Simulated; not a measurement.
Understanding KGdS₂ in the NaFeO2-type structure from first principles

**What was measured.** A measured cell of trigonal KGdS2 (space group R-3m) at 293 K, from the Crystallography Open Database (2022, doi:10.1021/acs.chemmater.1c04105), has a, c = 4.077, 21.917 Å and 26.29 Å³/atom.

Level of theory: DFT, PBEsol, scalar-relativistic, collinear spin; plane waves to 420 eV with PAW datasets, Γ-centred 10×10×10 mesh, 0.05 eV Gaussian smearing. The datasets are the program's generated set soft_2.

The start was a prototype's sites filled with these elements; the Crystallography Open Database holds the compound in this structure.

The relaxed structure (symmetry read at 0.01 Å). The structure is trigonal, space group R-3m (No. 166). Conventional cell: a = 4.042 Å, b = 4.042 Å, c = 21.706 Å, α = 90.00°, β = 90.00°, γ = 120.00°. Around K (site symmetry -3m) lie 6 S at 3.17 Å. Gd (site symmetry -3m) has 6 S at 2.76 Å as nearest neighbours. Around S (site symmetry 3m) lie 3 Gd at 2.76 Å and 3 K at 3.17 Å. (Shells end 15 % past the nearest neighbour.)

Task: Should it be a metal or an insulator?

Result: Formal charges K⁺, Gd³⁺, S²⁻ leave Gd³⁺ with an open 4f⁷ shell. A part-filled shell gives a gap only if something splits it: here on each such atom exchange fills one spin channel and leaves the other empty, so the half-filled shell acts almost as a closed one, and the gap is 1.79 eV.

Task: What kind of gap is it?

Result: It is indirect by only 0.02 eV, as good as direct: 1.79 eV. Within 0.6 eV of the edges the projected states are 91 % S 3p at the top of the valence band and 95 % Gd 4f at the bottom of the conduction band. Without a U the empty f levels lie too low, so this edge is partly the functional's doing; with a U it could pass to the Gd d band and the gap widen.

Task: What moment should the f shell carry?

Result: Hund's first rule gives Gd³⁺ with 7 f electrons 7 unpaired spins, a spin moment of 7 μB; the run has 6.89 μB on Gd (atomic spheres) and 7.13 f electrons on orthogonalised orbitals. The moment is close to the ion's, so in this run the shell is localised and nearly fully polarised.

Task: What fixes the bond lengths?

Result: Shannon's ionic radii give a check on the bond lengths: K⁺ with 6 neighbours 1.38 Å + S²⁻ 1.84 Å = 3.22 Å against a computed mean of 3.17 Å; Gd³⁺ with 6 neighbours 0.94 Å + S²⁻ 1.84 Å = 2.78 Å against a computed mean of 2.76 Å. Sums and bonds agree within 3 %, so ion sizes set the bond lengths.

All results together:

- Volume: 25.59 Å³/atom
- Band gap: 1.79 eV
- Smallest direct gap: 1.81 eV (over both spins)
- Magnetic state: ferromagnetic (the only order tried)
- Site spin moments: Gd 6.89 μB
- Spin moment of the cell: 7.00 μB
- f electrons (orthogonalised atomic orbitals): Gd 7.13
- Formation energy from the elements (0 K, uncorrected): -1.92 eV/atom

**Against experiment.** PBEsol gives 4.042, 21.706 Å and 25.59 Å³/atom, −2.7 % in volume (−0.9 % in length) from the database's cell. PBEsol was built to cure PBE's overestimate of volumes, and the static lattice lacks thermal expansion.

Semilocal functionals without a U place occupied f levels too high and empty ones too low, so gaps that touch them come out too small. These numbers lack spin–orbit coupling. The run wasn't fully tested for a lower electronic state. Site moments are of spin, integrated over atomic spheres. No antiparallel order was tried.

The run behind this (4 atoms in its input, 2 SCF iterations) needed 64 s (wall time) on 4 threads (processor not recorded). The program was a development build.
